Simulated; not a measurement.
**ZrGeS: a Zr atom hops into a vacancy**

One Zr atom is taken out of a 2×2×1 supercell of ZrGeS. How high is the barrier for its neighbour Zr21, 3.65 Å away, to move into the hole? The program relaxes both ends, then the band.

Method: DFT PBE, plane waves, PAW, scalar-relativistic, no spin polarisation.

## Step 1: Starting point

The cell holds 23 atoms (Ge8S8Zr7): a = 7.332 Å, b = 7.332 Å, c = 8.124 Å, α = 90.00°, β = 90.00°, γ = 90.00°.

The empty site lies at (9.19, 3.68, 5.87) Å, and Zr21 starts at (5.54, 3.65, 5.88) Å. All atoms were shaken by about 0.02 Å to break the symmetry.

As a file:

```xyz
23
Lattice="7.3323 0.0000 0.0000 0.0000 7.3323 0.0000 0.0000 0.0000 8.1244" Properties=species:S:1:pos:R:3 pbc="T T T"
Ge   -0.0312    0.0070   -0.0235
Ge    1.8474    1.8428    0.0045
Zr   -0.0015    1.7774    2.2479
Zr    1.8309   -0.0079    5.9137
S    -0.0015    1.8518    5.0462
S     1.8318    0.0198    3.0853
Ge    0.0328    3.6618    0.0066
Ge    1.8468    5.5140   -0.0273
Zr   -0.0162    5.5009    2.2198
S     0.0182    5.5323    5.0555
S     1.8374    3.6245    3.1217
Ge    3.6897    0.0021    0.0458
Ge    5.4957    1.8367    0.0103
Zr    3.6368    1.8129    2.2369
Zr    5.4748   -0.0255    5.8903
S     3.6541    1.8400    5.0290
S     5.5260    0.0101    3.0829
Ge    3.6328    3.6909    0.0424
Ge    5.4834    5.4910   -0.0171
Zr    3.6924    5.5185    2.2672
Zr    5.5408    3.6484    5.8770
S     3.6498    5.4953    5.0894
S     5.5053    3.6778    3.0677
```

## Step 2: Nudged elastic band

crystal.atoms is the first end and neb.final_atoms the second, which differs in Zr21 alone.

The input, input.yaml:

```yaml
crystal:
  lattice:
    - [7.332316, 0.0, 0.0]
    - [0.0, 7.332316, 0.0]
    - [0.0, 0.0, 8.12445]
  atoms:
    - { symbol: Ge, position: [-0.00426072, 0.00095875, -0.00289197] }
    - { symbol: Ge, position: [0.25194788, 0.25131927, 0.00055266] }
    - { symbol: Zr, position: [-0.00020783, 0.2424071, 0.27668585] }
    - { symbol: Zr, position: [0.24970577, -0.00107805, 0.72788804] }
    - { symbol: S, position: [-0.00019903, 0.25254974, 0.62111321] }
    - { symbol: S, position: [0.2498322, 0.00269726, 0.37975463] }
    - { symbol: Ge, position: [0.00447944, 0.49940871, 0.00081666] }
    - { symbol: Ge, position: [0.25187591, 0.75200956, -0.00335908] }
    - { symbol: Zr, position: [-0.00221587, 0.7502239, 0.27322544] }
    - { symbol: S, position: [0.00248648, 0.75451522, 0.62225168] }
    - { symbol: S, position: [0.25059363, 0.49431246, 0.38423287] }
    - { symbol: Ge, position: [0.5032049, 0.0002842, 0.00563563] }
    - { symbol: Ge, position: [0.74951831, 0.25048797, 0.00126715] }
    - { symbol: Zr, position: [0.49598977, 0.24724775, 0.27533079] }
    - { symbol: Zr, position: [0.74666381, -0.00348196, 0.72500544] }
    - { symbol: S, position: [0.49835542, 0.25094373, 0.61899292] }
    - { symbol: S, position: [0.75364405, 0.00137332, 0.3794624] }
    - { symbol: Ge, position: [0.49545453, 0.50337917, 0.0052129] }
    - { symbol: Ge, position: [0.7478339, 0.74887852, -0.00209897] }
    - { symbol: Zr, position: [0.5035756, 0.7526222, 0.27905668] }
    - { symbol: Zr, position: [0.75566388, 0.49757194, 0.72337813] }
    - { symbol: S, position: [0.49777411, 0.74946224, 0.62643555] }
    - { symbol: S, position: [0.75082856, 0.50159245, 0.37758684] }
kpoints:
  mp_grid: { grid: [2, 2, 2] }
magnetization:
  spin_polarized: false
scf:
  occupations: { method: gaussian, width: 0.1 }
hamiltonian:
  pseudopotentials: { kind: paw }
  xc: pbe
basis:
  ecutwfc: 420
neb:
  images: 3
  relax_end_points: true
  climbing: true
  f_tol: 0.1
  max_iterations: 40
  order_check: false
  final_atoms:
    - { symbol: Ge, position: [-0.00426072, 0.00095875, -0.00289197] }
    - { symbol: Ge, position: [0.25194788, 0.25131927, 0.00055266] }
    - { symbol: Zr, position: [-0.00020783, 0.2424071, 0.27668585] }
    - { symbol: Zr, position: [0.24970577, -0.00107805, 0.72788804] }
    - { symbol: S, position: [-0.00019903, 0.25254974, 0.62111321] }
    - { symbol: S, position: [0.2498322, 0.00269726, 0.37975463] }
    - { symbol: Ge, position: [0.00447944, 0.49940871, 0.00081666] }
    - { symbol: Ge, position: [0.25187591, 0.75200956, -0.00335908] }
    - { symbol: Zr, position: [-0.00221587, 0.7502239, 0.27322544] }
    - { symbol: S, position: [0.00248648, 0.75451522, 0.62225168] }
    - { symbol: S, position: [0.25059363, 0.49431246, 0.38423287] }
    - { symbol: Ge, position: [0.5032049, 0.0002842, 0.00563563] }
    - { symbol: Ge, position: [0.74951831, 0.25048797, 0.00126715] }
    - { symbol: Zr, position: [0.49598977, 0.24724775, 0.27533079] }
    - { symbol: Zr, position: [0.74666381, -0.00348196, 0.72500544] }
    - { symbol: S, position: [0.49835542, 0.25094373, 0.61899292] }
    - { symbol: S, position: [0.75364405, 0.00137332, 0.3794624] }
    - { symbol: Ge, position: [0.49545453, 0.50337917, 0.0052129] }
    - { symbol: Ge, position: [0.7478339, 0.74887852, -0.00209897] }
    - { symbol: Zr, position: [0.5035756, 0.7526222, 0.27905668] }
    - { symbol: Zr, position: [1.25314014, 0.50184239, 0.72205544] }
    - { symbol: S, position: [0.49777411, 0.74946224, 0.62643555] }
    - { symbol: S, position: [0.75082856, 0.50159245, 0.37758684] }
```

Launch:

```console
> dft run input.yaml --threads 4 --pin off --max-ram 8192MiB --backend cpu --events-out ev --progress --plain --runs-dir out
```

The log of the run, shortened:

```text
Warning: neb: disabling space-group detection — the band's intermediate images generally break the endpoint symmetry, so no spatial operation reduces the k-mesh or symmetrises the density, except that a semilocal band can use its path's symmetry ahead of convergence; time reversal is [...]
Warning: RAYON_NUM_THREADS=4 ignored (pool sized by the plan → 4); use --threads N
[...]
Pseudopotentials: kind: paw
Pseudopotential: Ge, paw, valence charge 14, recommended cutoff 420 eV (normal), Ge.paw
Pseudopotential: Zr, paw, valence charge 12, recommended cutoff 420 eV (normal), Zr.paw
Pseudopotential: S, paw, valence charge 6, recommended cutoff 420 eV (normal), S.paw
Functional definition: PBE
[...]
parallel-image band execution: 3 concurrent image workers
NEB image 0
Crystal: 23 atoms, lattice volume = 436.794 Å³
Basis set: ecut = 420 eV, 8539 PW (Γ), exchange–correlation on 100×100×120 points (8 copies of the dense FFT grid, shifted against one another)
Bands: 147, of which v1, the nominal top of the filled ones, is band 122 counted from 1 (121 counted from 0)
Symmetry: 1 space group operations
k-points: 8
[...]
SCF iter   1: F=—  HF=-70886.482336 eV  |F-HF|=—  |Δ(HF+E_count)|=         —  Δρ=5.50e-3  dr2=6.16e-1  ethr=1.77e-3  ⟨swp⟩=5.8  Hψ=4661  notcnv=0  defer=1
[...]
NSCF: frozen V_eff on 8 k-points
NEB image 4
[...]
NSCF: frozen V_eff on 8 k-points
NEB end point (image 0): max|allowed force component| = 1.366e0 eV/Å (the criterion of neb.relax_end_points is 2.000e-2)
NEB end point (image 4): max|allowed force component| = 1.571e0 eV/Å (the criterion of neb.relax_end_points is 2.000e-2)
NEB image 0, for its relaxation
[...]
NEB image 0, for its relaxation
[...]
SCF iter   3: F=—  HF=-70886.477180 eV  |F-HF|=—  |Δ(HF+E_count)|=   2.63e-1  Δρ=2.49e-3  dr2=1.01e-1  ethr=4.60e-4  ⟨swp⟩=2.1  Hψ=2206  notcnv=0  defer=145
```

## Step 3: The output, continued

Output, continued, shortened:

```text
SCF iter   4: F=—  HF=-70886.458726 eV  |F-HF|=—  |Δ(HF+E_count)|=   1.85e-2  Δρ=6.76e-4  dr2=6.88e-3  ethr=4.16e-5  ⟨swp⟩=2.0  Hψ=1810  notcnv=0  defer=145
[...]
NEB image 0, for its relaxation
[...]
NEB image 0, for its relaxation
[...]
NEB image 0
[...]
NSCF: frozen V_eff on 8 k-points
NEB end point (image 0): relaxed in 27 SCF iterations, 0.483402 eV lower, largest move of an atom 0.109 Å; not tested for a saddle point
NEB image 4, for its relaxation
[...]
NEB image 4, for its relaxation
[...]
NEB image 4, for its relaxation
[...]
NEB image 4, for its relaxation
[...]
NEB image 4
[...]
NSCF: frozen V_eff on 8 k-points
NEB end point (image 4): relaxed in 26 SCF iterations, 0.456153 eV lower, largest move of an atom 0.126 Å; not tested for a saddle point
NEB image 1
[...]
SCF iter   3: F=—  HF=-70883.926342 eV  |F-HF|=—  |Δ(HF+E_count)|=   1.90e-2  Δρ=9.18e-4  dr2=2.14e-2  ethr=7.97e-5  ⟨swp⟩=2.0  Hψ=1218  notcnv=0  defer=4
```

## Step 4: The log goes on

Output, continued, shortened:

```text
SCF iter   4: F=—  HF=-70883.923394 eV  |F-HF|=—  |Δ(HF+E_count)|=   2.95e-3  Δρ=4.43e-4  dr2=2.34e-3  ethr=8.78e-6  ⟨swp⟩=2.0  Hψ=1806  notcnv=0  defer=4
[...]
NEB image 2
[...]
NEB image 3
[...]
SCF iter  11: F=-70883.923664 eV  HF=-70883.923664 eV  |F-HF|=1.05e-8  |Δ(HF+E_count)|=   1.34e-7  Δρ=1.71e-6  dr2=5.13e-8  ethr=4.10e-11  ⟨swp⟩=4.0  Hψ=3547  notcnv=0
[...]
NEB iter   1: max|band force component| = 9.544e0 eV/Å  barrier→ = 7.3387 eV  barrier← = 7.3388 eV  Δτ_max = 0.2000 Å  (55 SCF iters)
[...]
NEB iter   6: max|band force component| = 2.016e-1 eV/Å  barrier→ = 2.9259 eV  barrier← = 2.9260 eV  CI = image 2  Δτ_max = 0.0085 Å  (24 SCF iters)
NEB iter   7: max|band force component| = 6.900e-2 eV/Å  barrier→ = 2.9229 eV  barrier← = 2.9229 eV  CI = image 2  Δτ_max = 0.0000 Å  (19 SCF iters)
SCF converged after 7 iterations
Free energy (F): -70883.962447 eV
[...]
    - { symbol: Ge, position: [0.750933300069379, 0.2580286281793834, -0.014519461760968891] }
    - { symbol: Zr, position: [0.5000584096746769, 0.25089843190115835, 0.2970785681826164] }
    - { symbol: Zr, position: [0.7337694684477895, 7.831788671140611e-5, 0.7118252619854831] }
    - { symbol: S, position: [0.5000551563210411, 0.24028418554264522, 0.6232196480519779] }
    - { symbol: S, position: [0.7451714799918405, 7.873181225206596e-5, 0.3687632562286981] }
    - { symbol: Ge, position: [0.5000529649718966, 0.5000774303867683, 0.04219269548009998] }
    - { symbol: Ge, position: [0.750934880469607, 0.742126901861018, -0.014517587229645742] }
    - { symbol: Zr, position: [0.5000559087248151, 0.7492601850809236, 0.2970818551493265] }
    - { symbol: Zr, position: [1.0000534930681126, 0.5000855961337684, 0.7071971320358781] }
    - { symbol: S, position: [0.5000549616233546, 0.7598741764412318, 0.6232185428019841] }
    - { symbol: S, position: [0.7636268359495121, 0.5000813977699383, 0.4012569425091676] }
```

It took 1.8 min on 4 threads of AMD EPYC 9R45 (Zen 5), shared host; peak memory 2.8 GiB.

## Step 5: The band, image by image

Images 0 and 4 are the ends. Energies count from image 0; the path length is the program's own measure over all atoms.

```tsv
image	path (Å)	energy (eV)	Zr21 x y z (Å)	band force (eV/Å)
0	0.000	0.0000	5.50 3.66 5.84	-
1	1.020	1.6874	6.35 3.67 5.75	0.022
2*	2.039	2.9229	7.33 3.67 5.75	0.069
3	3.059	1.6877	8.31 3.67 5.75	0.022
4	4.078	-0.0001	9.16 3.67 5.84	-
```

The star marks the climbing image.

image, energy (eV) and a bar:
```
        0      0.000 
        1      1.687 #################
        2      2.923 ##############################
        3      1.688 #################
        4      0.000
```

How the highest energy settled:

```tsv
iteration	highest image above image 0 (eV)	largest band force (eV/Å)
1	7.3387	9.544
2	4.9702	5.216
3	3.4647	2.840
4	3.0525	1.299
5	2.9471	0.525
6	2.9259	0.202
7	2.9229	0.069
```

The band as a trajectory file:

```xyz
23
Lattice="7.332 0.000 0.000 0.000 7.332 0.000 0.000 0.000 8.124" Properties=species:S:1:pos:R:3 pbc="T T T" image=0 dE=0.0000
Ge   -0.011    0.000   -0.006
Ge    1.834    1.851    0.010
Zr    0.013    1.847    2.310
Zr    1.833    0.000    5.843
S    -0.041    1.791    5.059
S     1.833    0.000    3.098
Ge    0.019    3.666    0.009
Ge    1.834    5.481    0.010
Zr    0.014    5.485    2.310
S    -0.042    5.542    5.058
S     1.833    3.666    3.057
Ge    3.678    0.000   -0.007
Ge    5.500    1.821   -0.006
Zr    3.653    1.846    2.311
Zr    5.502    0.000    5.788
S     3.711    1.789    5.059
S     5.500    0.001    3.056
Ge    3.649    3.667    0.012
Ge    5.500    5.511   -0.007
Zr    3.652    5.486    2.310
Zr    5.501    3.664    5.843
S     3.711    5.543    5.059
S     5.499    3.666    3.098
23
Lattice="7.332 0.000 0.000 0.000 7.332 0.000 0.000 0.000 8.124" Properties=species:S:1:pos:R:3 pbc="T T T" image=1 dE=1.6874
Ge   -0.022    0.000    0.001
Ge    1.832    1.862   -0.096
Zr    0.007    1.809    2.268
Zr    1.958    0.000    5.818
S     0.036    1.584    4.964
S     1.843    0.000    3.034
Ge    0.030    3.666    0.198
Ge    1.832    5.471   -0.096
Zr    0.007    5.523    2.268
S     0.036    5.749    4.964
S     1.774    3.666    3.153
Ge    3.660    0.000    0.058
Ge    5.493    1.888   -0.087
Zr    3.643    1.844    2.378
Zr    5.421    0.000    5.789
S     3.703    1.794    5.072
S     5.476    0.000    3.021
Ge    3.624    3.666    0.289
Ge    5.493    5.445   -0.087
Zr    3.643    5.489    2.378
Zr    6.352    3.666    5.747
S     3.703    5.538    5.072
S     5.544    3.666    3.163
23
Lattice="7.332 0.000 0.000 0.000 7.332 0.000 0.000 0.000 8.124" Properties=species:S:1:pos:R:3 pbc="T T T" image=2 dE=2.9229
Ge    0.000    0.001    0.005
Ge    1.827    1.892   -0.118
Zr    0.000    1.790    2.261
Zr    1.953    0.001    5.783
S     0.000    1.454    4.868
S     1.869    0.001    2.996
Ge    0.000    3.667    0.281
Ge    1.827    5.441   -0.118
Zr    0.000    5.544    2.261
S     0.000    5.880    4.868
S     1.734    3.667    3.260
Ge    3.667    0.001    0.073
Ge    5.506    1.892   -0.118
Zr    3.667    1.840    2.414
Zr    5.380    0.001    5.783
S     3.667    1.762    5.063
S     5.464    0.001    2.996
Ge    3.667    3.667    0.343
Ge    5.506    5.442   -0.118
Zr    3.667    5.494    2.414
Zr    7.333    3.667    5.746
S     3.667    5.572    5.063
S     5.599    3.667    3.260
23
Lattice="7.332 0.000 0.000 0.000 7.332 0.000 0.000 0.000 8.124" Properties=species:S:1:pos:R:3 pbc="T T T" image=3 dE=1.6877
Ge    0.022    0.001    0.001
Ge    1.840    1.889   -0.088
Zr   -0.006    1.810    2.268
Zr    1.913    0.001    5.789
S    -0.036    1.585    4.964
S     1.857    0.001    3.021
Ge   -0.029    3.667    0.198
Ge    1.840    5.445   -0.088
Zr   -0.006    5.524    2.268
S    -0.036    5.749    4.964
S     1.789    3.667    3.162
Ge    3.673    0.001    0.058
Ge    5.501    1.862   -0.096
Zr    3.691    1.844    2.378
Zr    5.375    0.001    5.817
S     3.630    1.795    5.071
S     5.491    0.001    3.034
Ge    3.709    3.667    0.289
Ge    5.501    5.472   -0.096
Zr    3.691    5.490    2.378
Zr    8.313    3.667    5.746
S     3.630    5.539    5.071
S     5.559    3.667    3.153
23
Lattice="7.332 0.000 0.000 0.000 7.332 0.000 0.000 0.000 8.124" Properties=species:S:1:pos:R:3 pbc="T T T" image=4 dE=-0.0001
Ge    0.013    0.002   -0.007
Ge    1.833    1.822   -0.007
Zr   -0.013    1.847    2.310
Zr    1.833    0.002    5.788
S     0.042    1.792    5.059
S     1.833    0.001    3.056
Ge   -0.019    3.667    0.009
Ge    1.834    5.513   -0.008
Zr   -0.014    5.487    2.310
S     0.042    5.543    5.059
S     1.833    3.667    3.098
Ge    3.654    0.001   -0.007
Ge    5.499    1.853    0.009
Zr    3.680    1.847    2.310
Zr    5.499    0.001    5.842
S     3.623    1.791    5.059
S     5.499    0.001    3.098
Ge    3.685    3.669    0.010
Ge    5.499    5.482    0.008
Zr    3.680    5.487    2.310
Zr    9.164    3.667    5.843
S     3.623    5.543    5.059
S     5.500    3.667    3.057
```

## Step 6: Summary of results

```
                    quantity                                                                   value
      relaxation of the ends  0.483 eV lower, moves up to 0.11 Å; 0.456 eV lower, moves up to 0.13 Å
            barrier forwards                                                                 2.92 eV
           barrier backwards                                                                 2.92 eV
second end relative to first                                                                0.000 eV
               highest image                                                   2 of 0 to 4, climbing
             band iterations                                                                       7
```

What this shows: Along this path the system climbs 2.92 eV from the first end (113 kT at 300 K); with a typical attempt rate of 10^13 per second that is roughly 10^-36 events a second. Both ends agree in energy to 1 meV. The input switches the test of curvatures off, so the top was not shown to be a first-order saddle. The cell of 23 atoms is small, so the barrier is not converged with size.
